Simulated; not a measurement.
Method: DFT PBE, scalar-relativistic, plane waves, PAW. All cells share a 420 eV cutoff and Γ-centred k meshes spaced at most about 0.3 Å⁻¹ (about 0.25 or finer for metals, 2π included). No spin polarisation.

All energies are static (0 K, no zero-point motion).

Two forms of CaAl2Ge2 were relaxed alike.

A.

```
Ca Al Ge
1.0
     4.13767    0.00000    0.00000
     0.00000    4.13767    0.00000
     0.00000    0.00000    7.20907
Ca Al Ge
1 2 2
Direct
  0.00000 0.00000 0.69282
  0.00000 0.50000 0.06644
  0.50000 0.00000 0.06644
  0.50000 0.50000 0.82780
  0.00000 0.00000 0.27590
```

B.

```
Ca Al Ge
1.0
     4.20687    0.00000    0.00000
    -2.10343    3.64326    0.00000
     0.00000    0.00000    7.15038
Ca Al Ge
1 2 2
Direct
  0.00000 0.00000 0.00000
  0.33333 0.66667 0.62883
  0.66667 0.33333 0.37117
  0.33333 0.66667 0.25891
  0.66667 0.33333 0.74109
```

Problem. Which form is favoured at zero pressure, and by what margin per atom?

Solution. B is lower, by 129 meV/atom. A has space group P4mm (No. 99), 24.7 Å³/atom and no gap on its mesh; B has space group P-3m1 (No. 164), 21.9 Å³/atom and no gap. Counting Ge atoms around Al and Ca (those within 1.25 times the shortest such distance or 1.15 times the sum of covalent radii, 1.27 where that leaves under three), A has Ca 5, Al 4 and B has Ca 6, Al 4. The denser one is the lower, and pressure would at first widen the difference. Origin: A, invented; B, reached from a measured cell (COD), among other starts.

Cells relaxed within their symmetry can be saddle points.
